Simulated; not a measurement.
## NbPd3: relaxation

input.yaml:

```yaml
crystal:
  lattice:
    - [0.0, 3.925545, 0.0]
    - [3.925545, 0.0, 0.0]
    - [1.962773, 1.962773, -3.987528]
  atoms:
    - { symbol: Nb, position: [0.0, 0.0, 0.0] }
    - { symbol: Pd, position: [0.75, 0.25, 0.5] }
    - { symbol: Pd, position: [0.25, 0.75, 0.5] }
    - { symbol: Pd, position: [0.5, 0.5, 0.0] }
  symmetry: { tolerance: 0.0003 }
kpoints:
  mp_grid: { grid: [8, 8, 8], shift: [0, 0, 0] }
magnetization:
  spin_polarized: false
scf:
  occupations: { method: fermi_dirac }
  lower_state_search: "off"
hamiltonian:
  pseudopotentials: { kind: paw }
  xc: pbe
basis:
  ecutwfc: 420
  fft_grid_basis: typed
relax:
  max_steps: 40
  cell: { p_target: 0.0 }
  f_tol: 0.03
output:
  forces: true
  stress: true
  eigenvalues: true
  bader: true
  populations: true
  elf: true
  write_potential: true
  volumetric_format: npy
  dos:
    e_range: [-12, 8]
    de: 0.05
    projected: { site_lists: { Nb: [Nb], Pd: [Pd] } }
  write_density: true
checkpoint:
  read: saved_state
```

The command:

```bash
dft run input.yaml --threads 2 --pin off --max-ram 2560MiB --backend cpu --events-out ev --progress --plain --runs-dir out
```

Origin of the cell: a database entry, scaled a little.

The smearing width isn't typed, so it takes its default of 0.1 eV.

The saved state is a converged single point of the same cell.

Excerpt of the output:

```
Pseudopotentials: kind: paw
Pseudopotential: Nb, paw, valence charge 13, recommended cutoff 420 eV (normal), Nb.paw
Pseudopotential: Pd, paw, valence charge 18, recommended cutoff 420 eV (normal), Pd.paw
Functional definition: PBE
  exchange = pbe_x(kappa = kappa, mu = beta*pi^2/3)
  correlation = pbe_c(beta = beta)
Crystal: 4 atoms, lattice volume = 61.447 Å³
Basis set: ecut = 420 eV, 1201 PW (Γ), exchange–correlation on 54×54×72 points (8 copies of the dense FFT grid, shifted against one another)
Bands: 41, of which v1, the nominal top of the filled ones, is band 34 counted from 1 (33 counted from 0)
Symmetry: 16 space group operations
Space group: I4/mmm (ITA 139), of the structure as read, at distance tolerance 1.2e-3 Å
[… 6 lines left out …]
Initial density: read from a saved state, or passed on in memory by an earlier SCF of this step, an earlier step, the calling program or the single point that the run made first
Functional: x = pbe(κ = 0.804, μ = 0.219515), c = pbe(β = 0.066725)
SCF iter   1: F=—  HF=-25472.599281 eV  Δρ=1.44e-3  dr2=1.29e-3
SCF iter   2: F=—  HF=-25472.599316 eV  Δρ=7.56e-4  dr2=4.40e-4
SCF iter   3: F=—  HF=-25472.599318 eV  Δρ=1.26e-4  dr2=1.53e-5
SCF iter   4: F=—  HF=-25472.599316 eV  Δρ=3.61e-5  dr2=8.16e-7
SCF iter   5: F=-25472.599316 eV  HF=-25472.599316 eV  Δρ=6.60e-6  dr2=3.76e-8
SCF iter   6: F=-25472.599316 eV  HF=-25472.599316 eV  Δρ=1.50e-6  dr2=1.54e-9
relax step   1: F+E_penalty+E_count = -25472.599316 eV  Δ(F+E_penalty+E_count) = +0.000e0 eV  max|allowed force component| = 7.980e-17 eV/Å  Δτ_max = 0.0000 Å  P = +3.276 GPa  Ω = 61.447 Å³ […]
relax step   2: F+E_penalty+E_count = -25472.591958 eV  Δ(F+E_penalty+E_count) = +7.359e-3 eV  max|allowed force component| = 2.984e-16 eV/Å  Δτ_max = 0.0000 Å  P = -4.124 GPa  Ω = 63.828 Å³ […]
relax step   3: F+E_penalty+E_count = -25472.610787 eV  Δ(F+E_penalty+E_count) = -1.147e-2 eV  max|allowed force component| = 4.510e-17 eV/Å  Δτ_max = 0.0000 Å  P = +0.013 GPa  Ω = 62.429 Å³ […]
relax step   4: F+E_penalty+E_count = -25472.610919 eV  Δ(F+E_penalty+E_count) = -1.322e-4 eV  max|allowed force component| = 1.249e-16 eV/Å  Δτ_max = 0.0000 Å  P = -0.036 GPa  Ω = 62.445 Å³ […]
relax step   5: F+E_penalty+E_count = -25472.610941 eV  Δ(F+E_penalty+E_count) = -2.140e-5 eV  max|allowed force component| = 1.388e-16 eV/Å  Δτ_max = 0.0000 Å  P = -0.000 GPa  Ω = 62.433 Å³ […]
relax step   6: F+E_penalty+E_count = -25472.611307 eV  Δ(F+E_penalty+E_count) = -3.663e-4 eV  max|allowed force component| = 1.405e-16 eV/Å  Δτ_max = 0.0000 Å  P = -0.008 GPa  Ω = 62.433 Å³  stress off target by 8.80e-3 GPa […]
SCF 6 converged in 9 iterations: F = -25472.611307 eV  dr2 = 7.36e-17
basis re-selected at this cell: Δ(F+E_penalty+E_count) = -3.663e-4 eV, ΔP = -0.008 GPa vs the last step (what re-selecting the basis moved, of the pressure what is left beyond the Pulay corre […]
SCF converged after 9 iterations
Free energy (F): -25472.611307 eV
Harris-Foulkes:  -25472.611307 eV  (|F-HF|=0.00e0)
Internal energy: -25472.547504 eV  (E = F + TS)
E sigma→0 (E₀):  -25472.579406 eV
Entropy (-TS):   -0.063803 eV (-15.951 meV/atom)
Fermi energy:    19.823086 eV
--- Per-component energies (eV) ---
  E_band       = -502.076977
  E_kinetic    = 1933.536589
  E_local      = -6243.488374  (includes V_loc(G=0)·N_el)
  E_nonlocal   = 765.697773
  E_hartree    = 2492.701340
  E_xc         = -683.032108
  E_vxc        = -849.805903  (∫ρ·V_xc dr)
  E_paw        = -14321.988161  (= ΣΔE_a)
  E_vpaw       = -1093.420365  (= ΣTr[D̂ρ^β])
  E_aug_tail   = 0.000624  (compensation charges beyond the density's cutoff)
  E_ewald      = -9415.975186
  E_smearing   = -0.063803  (= −TS)
  Σ components = -25472.611307   (vs F -25472.611307, Δ=0.00e0)
--- Forces (eV/Å), atoms counted from 1 ---
  atom   1  Nb    -0.000000    -0.000000     0.000000
  atom   2  Pd     0.000000    -0.000000     0.000000
  atom   3  Pd    -0.000000     0.000000    -0.000000
  atom   4  Pd     0.000000    -0.000000     0.000000
  max |Σ_I F_I| component: 5.55e-17 eV/Å
--- Stress (GPa, compression-positive) ---
       -0.008805       0.000000      -0.000000
        0.000000      -0.008805      -0.000000
       -0.000000      -0.000000      -0.007144
  P = ⅓ Tr σ = -0.0083 GPa (-0.083 kbar)
--- Relaxed structure (5 steps of the walk, 4 accepted, 1 SCFs on fresh bases) ---
  F+E_penalty+E_count = -25472.611307 eV   max|allowed force component| = 1.405e-16 eV/Å   (the final SCF, on the basis selected at the relaxed cell)
  cell:  # Å, volume = 62.4335 Å³
    - [-7.727e-15, 3.931928, 2.465e-7]
    - [3.931928, -7.727e-15, 2.465e-7]
    - [1.965964, 1.965964, -4.038374]
  atoms:
    - { symbol: Nb, position: [0.0, 0.0, 0.0] }
    - { symbol: Pd, position: [0.750000, 0.250000, 0.500000] }
    - { symbol: Pd, position: [0.250000, 0.750000, 0.500000] }
    - { symbol: Pd, position: [0.500000, 0.500000, 0.0] }
--- Löwdin populations: 4 sites ---
  site symbol       q [e]
     0     Nb     13.9244
     1     Pd     17.2520
     2     Pd     17.2520
     3     Pd     17.2640
  spilling = 0.019517 (of n_electrons = 67.000000)
--- Bader charges: 4 sites ---
  site symbol  charge [e]  shift [e]
     0     Nb      1.3945     0.0002
     1     Pd     -0.4540     0.0000
     2     Pd     -0.4540     0.0000
     3     Pd     -0.4865     0.0001
  estimated error of the sums over rays = 4.8e-4 e
```

The starting structure.

Space group I4/mmm (No. 139); the run's cell has a = 3.926 Å, b = 3.926 Å, c = 4.859 Å, α = 66.17°, β = 66.17°, γ = 90.00°. Shortest distances: Pd–Pd 2.78 Å, Nb–Pd 2.78 Å.

After:

Space group I4/mmm (No. 139); the run's cell has a = 3.932 Å, b = 3.932 Å, c = 4.903 Å, α = 66.36°, β = 66.36°, γ = 90.00°. Shortest distances: Nb–Pd 2.78 Å, Pd–Pd 2.78 Å.

| Item | Value |
| --- | --- |
| Free energy lowered by | 3.0 meV/atom |
| Volume change | 1.60 % |
| Final pressure | -0.01 GPa |
| Relaxation steps listed | 6 |

Caveats: no moments, though an odd count or open d shells may carry them; the relaxation held the start's symmetry, so the end may be a saddle point.

The run took 23 s of wall time on 2 CPU thread(s) of a shared host, from a saved density.
